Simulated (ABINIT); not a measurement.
## TaC in ABINIT: convergence with pawecutdg

TaC:

```xyz
2
Lattice="0.0000 2.2230 2.2230 2.2230 0.0000 2.2230 2.2230 2.2230 0.0000" Properties=species:S:1:pos:R:3 pbc="T T T"
Ta    0.0000    0.0000    0.0000
C     2.2230    2.2230    2.2230
```

* Program: ABINIT 10.8.3 (patched build)
* Task: single point
* Functional: PBE
* Potentials or basis: JTH PAW PBE v2.0
* Cutoff: 517 eV
* k mesh: 10 × 10 × 10
* Occupations: cold (ABINIT), width 0.1 eV
* Spin: no spin polarisation

These are the settings of the first run; the series varies pawecutdg, with any setting tied to it.

Hardware: 1 thread of Arm Neoverse V1, with other jobs on the host.

```csv
pawecutdg,energy less the tightest run (meV/atom),pressure (GPa),SCF cycles,CPU time (s),peak memory (GiB)
19 Ha,refused,-,-,-,-
22.8,-2.69,6.71,12,14,0.09
28.5,1.76,6.89,13,16,0.1
34.2,1.35,6.38,13,15,0.1
41.8,-0.74,6.63,13,15,0.1
51.3,0.30,6.66,13,15,0.11
62.7,0.00,6.55,14,16,0.12
```

Against the tightest run, the energy stays within 1 meV/atom from 41.8 on. Not settled before the last step: the pressure (to 0.1 GPa). The tightest run that finished is the yardstick and may itself not be fully converged.

The run has no spin-orbit coupling, so splittings on Ta are missing.
